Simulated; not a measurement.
input.yaml

```yaml
crystal:
  lattice:
    - [6.2011598394, 0.0, 0.0]
    - [-3.1005799197, 5.3703619538, 0.0]
    - [0.0, 0.0, 25.4790322583]
  atoms:
    - { symbol: Nb, position: [0.1666666667, 0.3333333333, 0.3139836677] }
    - { symbol: Nb, position: [0.1666666667, 0.8333333333, 0.3139836677] }
    - { symbol: Nb, position: [0.6666666667, 0.3333333333, 0.3139836677] }
    - { symbol: Nb, position: [0.6666666667, 0.8333333333, 0.3139836677] }
    - { symbol: "N", position: [0.3333333333, 0.1666666667, 0.3636639868] }
    - { symbol: "N", position: [0.3333333333, 0.6666666667, 0.3636639868] }
    - { symbol: "N", position: [0.8333333333, 0.1666666667, 0.3636639868] }
    - { symbol: "N", position: [0.8333333333, 0.6666666667, 0.3636639868] }
    - { symbol: Nb, position: [0.5, 0.5, 0.4133443059] }
    - { symbol: Nb, position: [0.5, 0.0, 0.4133443059] }
    - { symbol: Nb, position: [0.0, 0.5, 0.4133443059] }
    - { symbol: Nb, position: [0.0, 0.0, 0.4133443059] }
    - { symbol: "N", position: [0.6666666667, 0.3333333333, 0.4626127214] }
    - { symbol: "N", position: [0.6666666667, 0.8333333333, 0.4626127214] }
    - { symbol: "N", position: [0.1666666667, 0.3333333333, 0.4626127214] }
    - { symbol: "N", position: [0.1666666667, 0.8333333333, 0.4626127214] }
    - { symbol: Nb, position: [0.8333333333, 0.6666666667, 0.5179785256] }
    - { symbol: Nb, position: [0.8333333333, 0.1666666667, 0.5179785256] }
    - { symbol: Nb, position: [0.3333333333, 0.6666666667, 0.5179785256] }
    - { symbol: Nb, position: [0.3333333333, 0.1666666667, 0.5179785256] }
    - { symbol: "N", position: [0.0, 0.5, 0.5536150656] }
    - { symbol: "N", position: [0.0, 0.0, 0.5536150656] }
    - { symbol: "N", position: [0.5, 0.5, 0.5536150656] }
    - { symbol: "N", position: [0.5, 0.0, 0.5536150656] }
    - { symbol: C, position: [0.9166666667, 0.8333333333, 0.6815634102] }
    - { symbol: O, position: [0.9166666667, 0.8333333333, 0.6364282579] }
basis:
  ecutwfc: 420
kpoints:
  mp_grid: { grid: [4, 4, 1] }
hamiltonian:
  xc: pbe
  dispersion: d3bj
scf:
  occupations: { method: gaussian, width: 0.1 }
output:
  forces: true
  eigenvalues: true
  write_density: true
  write_potential: true
  elf: true
  volumetric_format: npy
relax:
  adjacent_minimum: "off"
  f_tol: 0.04
  max_steps: 100
  constraints: [{ sites: [0, 1, 2, 3, 4, 5, 6, 7, 8, 9, 10, 11] }]
efield:
  axis: 3
  dipole_correction: true
  ramp_width: 0.04
```

Launched with
```bash
dft run input.yaml --threads 4 --pin off --max-ram 10240MiB --backend cpu --events-out ev --progress --plain --runs-dir out
```

Theory: DFT PBE+D3(BJ), scalar-relativistic, plane waves, PAW.

Abridged output:

```
Pseudopotentials: kind: paw
Pseudopotential: Nb, paw, valence charge 13, recommended cutoff 420 eV (normal)
Pseudopotential: N, paw, valence charge 5, recommended cutoff 420 eV (normal)
Pseudopotential: C, paw, valence charge 4, recommended cutoff 420 eV (normal)
Pseudopotential: O, paw, valence charge 6, recommended cutoff 420 eV (normal)
Functional definition: PBE
Crystal: 26 atoms, lattice volume = 848.515 Å³
Basis set: ecut = 420 eV, 16651 PW (Γ), exchange–correlation on 90×90×360 points (8 copies of the dense FFT grid, shifted against one another)
Bands: 139, of which v1, the nominal top of the filled ones, is band 113 counted from 1 (112 counted from 0)
Symmetry: 2 space group operations
Space group: Cm (ITA 8), of the structure as read, at distance tolerance 9.5e-5 Å
k-points: 7 of 16 (time reversal used)
Initial density: superposition of atomic densities (neutral atoms: chi_scale 0, normalization atom), corrected by the library's trained network
Initial wavefunctions: pseudopotential atomic-orbital guess
Functional: x = pbe(κ = 0.804, μ = 0.21951497), c = pbe(β = 0.06672455)
SCF iter   1: F=—  HF=-60073.779906 eV  |F-HF|=—  |Δ(HF+E_count)|=         —  Δρ=7.21e-3  dr2=6.71e0  ethr=1.77e-3  p=-0.209 e·Å  D=-4.47e-2 V/Å  ΔV_dip=1.14 eV  dr2_dipole=1.89e0  V_vac-E_F(+/−)=5.97/4.84 eV  ⟨swp⟩=8.3  Hψ=4758  notcnv=0
efield: sawtooth ramp at fractional position 0.9778 (placed from the atoms, in the widest stretch of the axis that holds none; the zero of the levels goes with the place), width 0.0400; the density the first Hamiltonian is built on has a dipole p = -0.209 e·Å; the dipole correction subtracts the counter field D = -4.47e-2 V/Å, which shifts the + side's vacuum level by +1.14 eV against the − side's; the planar-averaged density in the ramp window peaks in size at 5.5e-5 e/Å³
SCF iter   2: F=—  HF=-60073.672862 eV  |F-HF|=—  |Δ(HF+E_count)|=   1.07e-1  Δρ=5.90e-3  dr2=1.12e0  ethr=1.77e-3  p=-0.203 e·Å  D=-4.33e-2 V/Å  ΔV_dip=1.10 eV  dr2_dipole=3.35e-1  V_vac-E_F(+/−)=5.94/4.84 eV  ⟨swp⟩=2.0  Hψ=1367  notcnv=0  defer=4
SCF iter   3: F=—  HF=-60073.657011 eV  |F-HF|=—  |Δ(HF+E_count)|=   1.59e-2  Δρ=5.47e-3  dr2=7.79e-1  ethr=4.97e-4  p=-0.131 e·Å  D=-2.80e-2 V/Å  ΔV_dip=0.71 eV  dr2_dipole=1.10e-1  V_vac-E_F(+/−)=5.56/4.84 eV  ⟨swp⟩=3.0  Hψ=1252  notcnv=0  defer=27
SCF iter   4: F=—  HF=-60073.599234 eV  |F-HF|=—  |Δ(HF+E_count)|=   5.78e-2  Δρ=1.33e-3  dr2=4.27e-2  ethr=3.45e-4  p=-0.160 e·Å  D=-3.41e-2 V/Å  ΔV_dip=0.87 eV  dr2_dipole=1.03e-2  V_vac-E_F(+/−)=5.71/4.84 eV  ⟨swp⟩=2.0  Hψ=1491  notcnv=0  defer=35
SCF iter   5: F=—  HF=-60073.597308 eV  |F-HF|=—  |Δ(HF+E_count)|=   1.93e-3  Δρ=3.75e-4  dr2=3.95e-3  ethr=1.89e-5  p=-0.156 e·Å  D=-3.32e-2 V/Å  ΔV_dip=0.85 eV  dr2_dipole=8.29e-4  V_vac-E_F(+/−)=5.66/4.82 eV  ⟨swp⟩=2.4  Hψ=1395  notcnv=0  defer=35
SCF iter   6: F=—  HF=-60073.597693 eV  |F-HF|=—  |Δ(HF+E_count)|=   3.85e-4  Δρ=9.08e-5  dr2=2.62e-4  ethr=1.75e-6  p=-0.156 e·Å  D=-3.33e-2 V/Å  ΔV_dip=0.85 eV  dr2_dipole=2.22e-5  V_vac-E_F(+/−)=5.66/4.82 eV  ⟨swp⟩=2.3  Hψ=1225  notcnv=0  defer=35
SCF iter   7: F=-60073.597684 eV  HF=-60073.597710 eV  |F-HF|=2.63e-5  |Δ(HF+E_count)|=   1.67e-5  Δρ=3.20e-5  dr2=3.22e-5  ethr=1.77e-8  p=-0.157 e·Å  D=-3.34e-2 V/Å  ΔV_dip=0.85 eV  dr2_dipole=7.04e-6  V_vac-E_F(+/−)=5.66/4.81 eV  ⟨swp⟩=23.0  Hψ=11577  notcnv=0
SCF 1 converged in 7 iterations: F = -60073.597684 eV  dr2 = 3.22e-5
relax step   1: F+E_penalty+E_count = -60073.59768370 eV  Δ(F+E_penalty+E_count) = +0.000e0 eV  max|allowed force component| = 2.769e0 eV/Å  Δτ_max = 0.0000 Å  (7 SCF iters, dr2 threshold 4.00e-5 eV, accepted)
Initial density: handed on by an earlier stage of this run
Initial wavefunctions: those handed on with the density
SCF iter   1: F=—  HF=-60073.890345 eV  |F-HF|=—  |Δ(HF+E_count)|=         —  Δρ=1.13e-2  dr2=3.54e-1  ethr=1.55e-4  p=-0.157 e·Å  D=-3.34e-2 V/Å  ΔV_dip=0.85 eV  dr2_dipole=2.13e-2  V_vac-E_F(+/−)=5.68/4.83 eV  ⟨swp⟩=2.0  Hψ=3688  notcnv=0  defer=48
efield: sawtooth ramp at fractional position 0.9778 (handed on by an earlier solve), width 0.0400; the density the first Hamiltonian is built on has a dipole p = -0.157 e·Å; the dipole correction subtracts the counter field D = -3.34e-2 V/Å, which shifts the + side's vacuum level by +0.85 eV against the − side's; the planar-averaged density in the ramp window peaks in size at 6.3e-7 e/Å³
SCF iter   2: F=—  HF=-60073.921743 eV  |F-HF|=—  |Δ(HF+E_count)|=   3.14e-2  Δρ=6.85e-3  dr2=3.64e-1  ethr=1.55e-4  p=-0.217 e·Å  D=-4.62e-2 V/Å  ΔV_dip=1.18 eV  dr2_dipole=2.07e-3  V_vac-E_F(+/−)=5.98/4.80 eV  ⟨swp⟩=3.4  Hψ=1560  notcnv=0  defer=48
SCF iter   3: F=—  HF=-60073.912741 eV  |F-HF|=—  |Δ(HF+E_count)|=   9.00e-3  Δρ=6.46e-3  dr2=3.58e-1  ethr=1.55e-4  p=-0.138 e·Å  D=-2.95e-2 V/Å  ΔV_dip=0.75 eV  dr2_dipole=7.50e-3  V_vac-E_F(+/−)=5.56/4.81 eV  ⟨swp⟩=3.0  Hψ=1835  notcnv=0  defer=52
SCF iter   4: F=—  HF=-60073.851082 eV  |F-HF|=—  |Δ(HF+E_count)|=   6.17e-2  Δρ=2.49e-3  dr2=5.19e-2  ethr=1.55e-4  p=-0.166 e·Å  D=-3.53e-2 V/Å  ΔV_dip=0.90 eV  dr2_dipole=1.81e-3  V_vac-E_F(+/−)=5.71/4.81 eV  ⟨swp⟩=3.0  Hψ=1232  notcnv=0  defer=52
SCF iter   5: F=—  HF=-60073.841111 eV  |F-HF|=—  |Δ(HF+E_count)|=   9.97e-3  Δρ=5.94e-4  dr2=3.14e-3  ethr=2.30e-5  p=-0.177 e·Å  D=-3.77e-2 V/Å  ΔV_dip=0.96 eV  dr2_dipole=2.02e-4  V_vac-E_F(+/−)=5.77/4.81 eV  ⟨swp⟩=2.7  Hψ=1408  notcnv=0  defer=52
SCF iter   6: F=—  HF=-60073.840496 eV  |F-HF|=—  |Δ(HF+E_count)|=   6.15e-4  Δρ=8.51e-5  dr2=1.11e-4  ethr=1.39e-6  p=-0.179 e·Å  D=-3.81e-2 V/Å  ΔV_dip=0.97 eV  dr2_dipole=2.19e-5  V_vac-E_F(+/−)=5.78/4.81 eV  ⟨swp⟩=2.7  Hψ=1496  notcnv=0  defer=52
SCF iter   7: F=-60073.840483 eV  HF=-60073.840486 eV  |F-HF|=2.88e-6  |Δ(HF+E_count)|=   1.06e-5  Δρ=1.25e-5  dr2=2.89e-6  ethr=4.42e-8  p=-0.179 e·Å  D=-3.82e-2 V/Å  ΔV_dip=0.97 eV  dr2_dipole=1.17e-6  V_vac-E_F(+/−)=5.78/4.81 eV  ⟨swp⟩=22.0  Hψ=11178  notcnv=0
SCF 2 converged in 7 iterations: F = -60073.840483 eV  dr2 = 2.89e-6
relax step   2: F+E_penalty+E_count = -60073.84048277 eV  Δ(F+E_penalty+E_count) = -2.428e-1 eV  max|allowed force component| = 8.244e-1 eV/Å  Δτ_max = 0.1947 Å  (7 SCF iters, dr2 threshold 1.00e-4 eV, accepted)
SCF iter   1: F=—  HF=-60073.979331 eV  |F-HF|=—  |Δ(HF+E_count)|=         —  Δρ=1.07e-2  dr2=2.83e-1  ethr=1.41e-3  p=-0.179 e·Å  D=-3.82e-2 V/Å  ΔV_dip=0.97 eV  dr2_dipole=4.44e-4  V_vac-E_F(+/−)=5.77/4.80 eV  ⟨swp⟩=4.0  Hψ=2452  notcnv=0  defer=28
   ...
SCF iter   3: F=—  HF=-60074.310464 eV  |F-HF|=—  |Δ(HF+E_count)|=   1.45e-3  Δρ=3.16e-4  dr2=8.24e-4  ethr=2.13e-6  p=-0.132 e·Å  D=-2.82e-2 V/Å  ΔV_dip=0.72 eV  dr2_dipole=2.34e-7  V_vac-E_F(+/−)=5.61/4.89 eV  ⟨swp⟩=3.0  Hψ=1514  notcnv=0  defer=14
SCF iter   4: F=—  HF=-60074.310323 eV  |F-HF|=—  |Δ(HF+E_count)|=   1.42e-4  Δρ=1.27e-4  dr2=1.17e-4  ethr=3.65e-7  p=-0.132 e·Å  D=-2.81e-2 V/Å  ΔV_dip=0.72 eV  dr2_dipole=3.72e-8  V_vac-E_F(+/−)=5.60/4.89 eV  ⟨swp⟩=3.0  Hψ=1437  notcnv=0  defer=14
SCF iter   5: F=-60074.310299 eV  HF=-60074.310304 eV  |F-HF|=4.39e-6  |Δ(HF+E_count)|=   1.89e-5  Δρ=3.21e-5  dr2=7.00e-6  ethr=4.42e-8  p=-0.131 e·Å  D=-2.80e-2 V/Å  ΔV_dip=0.71 eV  dr2_dipole=1.44e-7  V_vac-E_F(+/−)=5.60/4.89 eV  ⟨swp⟩=19.6  Hψ=10723  notcnv=0
SCF 21 converged in 5 iterations: F = -60074.310299 eV  dr2 = 7.00e-6
relax step  21: F+E_penalty+E_count = -60074.31029928 eV  Δ(F+E_penalty+E_count) = -6.965e-3 eV  max|allowed force component| = 8.664e-2 eV/Å  Δτ_max = 0.0146 Å  (5 SCF iters, dr2 threshold 1.00e-4 eV, accepted)
SCF iter   1: F=—  HF=-60074.313481 eV  |F-HF|=—  |Δ(HF+E_count)|=         —  Δρ=1.37e-3  dr2=8.54e-3  ethr=6.56e-5  p=-0.131 e·Å  D=-2.80e-2 V/Å  ΔV_dip=0.71 eV  dr2_dipole=1.42e-4  V_vac-E_F(+/−)=5.60/4.89 eV  ⟨swp⟩=3.9  Hψ=1855  notcnv=0  defer=9
efield: sawtooth ramp at fractional position 0.9778 (handed on by an earlier solve), width 0.0400; the density the first Hamiltonian is built on has a dipole p = -0.131 e·Å; the dipole correction subtracts the counter field D = -2.80e-2 V/Å, which shifts the + side's vacuum level by +0.71 eV against the − side's; the planar-averaged density in the ramp window peaks in size at 5.7e-7 e/Å³
SCF iter   2: F=—  HF=-60074.312046 eV  |F-HF|=—  |Δ(HF+E_count)|=   1.44e-3  Δρ=6.80e-4  dr2=3.66e-3  ethr=3.78e-6  p=-0.132 e·Å  D=-2.81e-2 V/Å  ΔV_dip=0.72 eV  dr2_dipole=1.37e-5  V_vac-E_F(+/−)=5.61/4.89 eV  ⟨swp⟩=3.0  Hψ=1924  notcnv=0  defer=11
SCF iter   3: F=—  HF=-60074.311330 eV  |F-HF|=—  |Δ(HF+E_count)|=   7.16e-4  Δρ=4.65e-4  dr2=1.82e-3  ethr=1.62e-6  p=-0.134 e·Å  D=-2.87e-2 V/Å  ΔV_dip=0.73 eV  dr2_dipole=1.36e-6  V_vac-E_F(+/−)=5.62/4.89 eV  ⟨swp⟩=3.0  Hψ=1630  notcnv=0  defer=11
SCF iter   4: F=—  HF=-60074.310947 eV  |F-HF|=—  |Δ(HF+E_count)|=   3.83e-4  Δρ=6.25e-5  dr2=3.60e-5  ethr=8.05e-7  p=-0.134 e·Å  D=-2.86e-2 V/Å  ΔV_dip=0.73 eV  dr2_dipole=8.92e-7  V_vac-E_F(+/−)=5.62/4.89 eV  ⟨swp⟩=3.0  Hψ=1252  notcnv=0  defer=11
SCF iter   5: F=—  HF=-60074.311176 eV  |F-HF|=—  |Δ(HF+E_count)|=   2.29e-4  Δρ=1.92e-5  dr2=2.49e-6  ethr=1.59e-8  p=-0.134 e·Å  D=-2.85e-2 V/Å  ΔV_dip=0.73 eV  dr2_dipole=3.07e-7  V_vac-E_F(+/−)=5.62/4.89 eV  ⟨swp⟩=3.0  Hψ=1597  notcnv=0  defer=11
SCF iter   6: F=—  HF=-60074.311177 eV  |F-HF|=—  |Δ(HF+E_count)|=   5.13e-7  Δρ=5.63e-6  dr2=2.42e-7  ethr=1.10e-9  p=-0.134 e·Å  D=-2.85e-2 V/Å  ΔV_dip=0.73 eV  dr2_dipole=1.89e-8  V_vac-E_F(+/−)=5.62/4.89 eV  ⟨swp⟩=2.4  Hψ=1334  notcnv=0  defer=11
SCF iter   7: F=-60074.311177 eV  HF=-60074.311177 eV  |F-HF|=5.21e-8  |Δ(HF+E_count)|=   2.13e-7  Δρ=1.74e-6  dr2=4.27e-8  ethr=4.42e-11  p=-0.134 e·Å  D=-2.85e-2 V/Å  ΔV_dip=0.73 eV  dr2_dipole=6.82e-9  V_vac-E_F(+/−)=5.62/4.89 eV  ⟨swp⟩=18.0  Hψ=8646  notcnv=0
SCF 22 converged in 7 iterations: F = -60074.311177 eV  dr2 = 4.27e-8
relax step  22: F+E_penalty+E_count = -60074.31117678 eV  Δ(F+E_penalty+E_count) = -8.775e-4 eV  max|allowed force component| = 2.380e-2 eV/Å  Δτ_max = 0.0347 Å  (7 SCF iters, accepted)
WARN: The output density's exchange-correlation potential varies sharply where the density is thin. Do not read a vacuum level from v_tot or v_xc, or from such a field of the output density. On a cell that repeats whose density bears no net charge and no dipole along the vacuum's axis use v_es (v_loc + v_h of the components); under efield.dipole_correction with no amplitude use v_es + v_field, which holds any external_charges[].barrier, or the levels of the report's work_function block, which leave it out; under a non-zero efield.amplitude the vacuum is tilted and has no level; on a cell that repeats and bears such a dipole with no correction it is tilted too, and efield.dipole_correction wi ...
SCF converged after 7 iterations
Free energy (F): -60074.311177 eV
Harris-Foulkes:  -60074.311177 eV  (|F-HF|=5.21e-8)
Internal energy: -60074.253453 eV  (E = F + TS)
E sigma→0 (E₀):  -60074.282315 eV
Entropy (-TS):   -0.057724 eV (-2.220 meV/atom)
Fermi energy:    2.603052 eV
Dipole field:    D = -0.028437 V/Å  (p = -0.133347 e·Å, saw-weighted, corrected)
Work function:   Φ+ = 5.6148 eV   Φ− = 4.8902 eV
Levels:          The Fermi level and band energies are counted from a zero that moves with the ramp; work functions are not
--- Per-component energies (eV) ---
  E_band       = -3946.198051
  E_kinetic    = 6561.626032
  E_local      = -274990.464605  (includes V_loc(G=0)·N_el)
  E_nonlocal   = 2043.705778
  E_hartree    = 133810.868965
  E_xc         = -2948.538177
  E_vxc        = -3624.512881  (∫ρ·V_xc dr)
  E_paw        = -38655.301760  (= ΣΔE_a)
  E_vpaw       = -1548.522017  (= ΣTr[D̂ρ^β])
  E_aug_tail   = 0.003648  (compensation charges beyond the density's cutoff)
  E_efield     = 0.001896  (sawtooth field / dipole correction)
  E_vefield    = -9.777709  (∫n·V_field dr)
  E_ewald      = 114112.590408
  E_disp       = -8.745638  (pairwise vdW)
  E_smearing   = -0.057724  (= −TS)
--- Forces (eV/Å), atoms counted from 1 ---
  atom   1  Nb     0.00000000     0.07158943     0.37043290
  atom   2  Nb    -0.06305724     0.02054413     0.91135572
  atom   3  Nb     0.00000000     0.06871243     0.94454046
  atom   4  Nb     0.06305724     0.02054413     0.91135572
  atom   5  N      0.09801749    -0.07047560    -1.01608123
  atom   6  N      0.00000000     0.10422015    -0.95571012
  atom   7  N     -0.09801749    -0.07047560    -1.01608123
  atom   8  N      0.00000000     0.00038640    -1.49292829
  atom   9  Nb     0.83032514     0.34453208     0.55485517
  atom  10  Nb     0.00000000     0.03011693    -0.20800956
  atom  11  Nb    -0.83032514     0.34453208     0.55485517
  atom  12  Nb     0.00000000    -0.86471676     0.49836424
  atom  13  N      0.00000000    -0.00211353     0.00309648
  atom  14  N     -0.00003120    -0.00309830     0.00135503
  atom  15  N      0.00000000    -0.00290923    -0.00556922
  atom  16  N      0.00003120    -0.00309830     0.00135503
  atom  17  Nb     0.00000000    -0.00456200    -0.01096247
  atom  18  Nb     0.01244523     0.02304912    -0.01231258
  atom  19  Nb     0.00000000    -0.00445593    -0.00392668
  atom  20  Nb    -0.01244523     0.02304912    -0.01231258
  atom  21  N      0.00852650    -0.00754012    -0.00757306
  atom  22  N      0.00000000     0.00187185    -0.00206623
  atom  23  N     -0.00852650    -0.00754012    -0.00757306
  atom  24  N      0.00000000    -0.01293040    -0.00389094
  atom  25  C      0.00000000    -0.02305781     0.00436751
  atom  26  O      0.00000000     0.02379855    -0.00112120
--- Band table (eV; the first three rows and the last of 7) ---
  k-point 0: bands = ["-53.8751", "-53.7226", "-53.6508", "-53.6416", "-53.5827", "-53.5221", "-53.5056", "-52.9302", "-52.9153", "-52.8389", "-52.8350", "-52.8189", "-30.4317", "-30.3994", "-30.3966", "-30.2783", "-30.2255", "-30.2237", "-30.1797", "-29.9038", "-29.8082", "-29.7939", "-29.7779", "-29.7235", "-29.7197", "-29.7167", "-29.6879", "-29.6774", "-29.6033", "-29.5944", "-29.5375", "-29.4560", "-29.4521", "-29.2658", "-29.2389", "-29.2341", "-29.1260", "-29.0391", "-29.0376", "-29.0354", "-29.0153", "-29.0092", "-28.9370", "-28.7381", "-28.7380", "-28.7356", "-28.5818", "-28.5817", "-20.9129", "-14.3668", "-13.7562", "-13.7339", "-13.7185", "-13.1990", "-12.8203", "-12.7855", "-12.7 ...
  k-point 1: bands = ["-53.8729", "-53.7135", "-53.6508", "-53.6506", "-53.5775", "-53.5222", "-53.5131", "-52.9306", "-52.9035", "-52.8479", "-52.8350", "-52.8220", "-30.3516", "-30.3438", "-30.3037", "-30.2043", "-30.1724", "-30.1623", "-30.1458", "-29.9164", "-29.8330", "-29.8134", "-29.7972", "-29.7799", "-29.7602", "-29.7166", "-29.7112", "-29.6851", "-29.6691", "-29.6110", "-29.5786", "-29.5605", "-29.4779", "-29.2092", "-29.1924", "-29.1636", "-29.1087", "-29.0687", "-29.0444", "-29.0375", "-29.0178", "-29.0112", "-28.9397", "-28.7936", "-28.7932", "-28.7145", "-28.6839", "-28.6046", "-20.9129", "-14.1357", "-13.6464", "-13.6083", "-13.5805", "-13.1694", "-12.9400", "-12.8766", "-12.8 ...
  k-point 2: bands = ["-53.8707", "-53.7003", "-53.6636", "-53.6508", "-53.5706", "-53.5224", "-53.5222", "-52.9311", "-52.8768", "-52.8732", "-52.8350", "-52.8237", "-30.2793", "-30.2550", "-30.1371", "-30.1262", "-30.1166", "-30.0624", "-30.0186", "-29.9562", "-29.9358", "-29.8811", "-29.8589", "-29.8403", "-29.8238", "-29.7941", "-29.7336", "-29.7199", "-29.6992", "-29.6615", "-29.6193", "-29.5645", "-29.5116", "-29.1567", "-29.1295", "-29.1278", "-29.0711", "-29.0491", "-29.0466", "-29.0214", "-29.0035", "-28.9632", "-28.9256", "-28.9203", "-28.8701", "-28.8532", "-28.6666", "-28.6532", "-20.9129", "-13.6860", "-13.6586", "-13.3821", "-13.3813", "-13.2238", "-13.1255", "-13.0243", "-12.9 ...
  k-point 6: bands = ["-53.8709", "-53.6958", "-53.6751", "-53.6439", "-53.5606", "-53.5465", "-53.5079", "-52.9311", "-52.8841", "-52.8559", "-52.8497", "-52.8189", "-30.2682", "-30.2419", "-30.1954", "-30.1291", "-30.1066", "-30.0882", "-30.0211", "-29.9555", "-29.9284", "-29.8887", "-29.8528", "-29.8382", "-29.7848", "-29.7535", "-29.7213", "-29.6940", "-29.6939", "-29.6623", "-29.6456", "-29.5903", "-29.5414", "-29.1462", "-29.1334", "-29.0888", "-29.0770", "-29.0490", "-29.0407", "-29.0379", "-29.0204", "-29.0020", "-28.9505", "-28.9342", "-28.8434", "-28.7406", "-28.7322", "-28.6545", "-20.9129", "-13.7690", "-13.5101", "-13.4481", "-13.3703", "-13.1788", "-13.1364", "-13.0749", "-12.9 ...
--- Relaxed structure (22 steps of the walk, 20 accepted, 0 SCFs on fresh bases) ---
  F+E_penalty+E_count = -60074.31117678 eV   max|allowed force component| = 2.380e-2 eV/Å
  atoms:
    - { symbol: Nb, position: [0.16666666, 0.3333333333, 0.3139836677] }
    - { symbol: Nb, position: [0.16666666, 0.8333333333, 0.3139836677] }
    - { symbol: Nb, position: [0.66666666, 0.3333333333, 0.3139836677] }
    - { symbol: Nb, position: [0.66666666665, 0.8333333333, 0.3139836677] }
    - { symbol: N, position: [0.33333333, 0.16666666, 0.36366398] }
    - { symbol: N, position: [0.33333333, 0.6666666667, 0.36366398] }
    - { symbol: N, position: [0.83333333, 0.16666666, 0.36366398] }
    - { symbol: N, position: [0.83333333, 0.6666666667, 0.36366398] }
    - { symbol: Nb, position: [0.50000000, 0.5, 0.41334430] }
    - { symbol: Nb, position: [0.50000000, 0.0, 0.41334430] }
    - { symbol: Nb, position: [0.0, 0.5, 0.41334430] }
    - { symbol: Nb, position: [0.0, 0.0, 0.41334430] }
    - { symbol: N, position: [0.65832222, 0.31664445, 0.46207117] }
    - { symbol: N, position: [0.65632103, 0.84236757, 0.46207183] }
    - { symbol: N, position: [0.16793667, 0.33587334, 0.46338893] }
    - { symbol: N, position: [0.18604653, 0.84236757, 0.46207183] }
    - { symbol: Nb, position: [0.83575564, 0.67151128, 0.50449538] }
    - { symbol: Nb, position: [0.84110249, 0.17905519, 0.52127435] }
    - { symbol: Nb, position: [0.33875811, 0.67751622, 0.52351941] }
    - { symbol: Nb, position: [0.33795270, 0.17905519, 0.52127435] }
    - { symbol: N, position: [0.00621224, 0.50510146, 0.55358686] }
    - { symbol: N, position: [0.00420775, 0.00841550, 0.55182463] }
    - { symbol: N, position: [0.49888921, 0.50510146, 0.55358686] }
    - { symbol: N, position: [0.50375936, 0.00751872, 0.55579227] }
    - { symbol: C, position: [0.91467612, 0.82935224, 0.66716455] }
    - { symbol: O, position: [0.80900055, 0.61800111, 0.66574178] }
```

The relaxation met its thresholds.

The run took 25 min on 4 threads of AMD EPYC (Zen 3), on a shared host, peak memory 2.7 GiB.

Spin polarisation was left out, and a magnetic state may lie lower.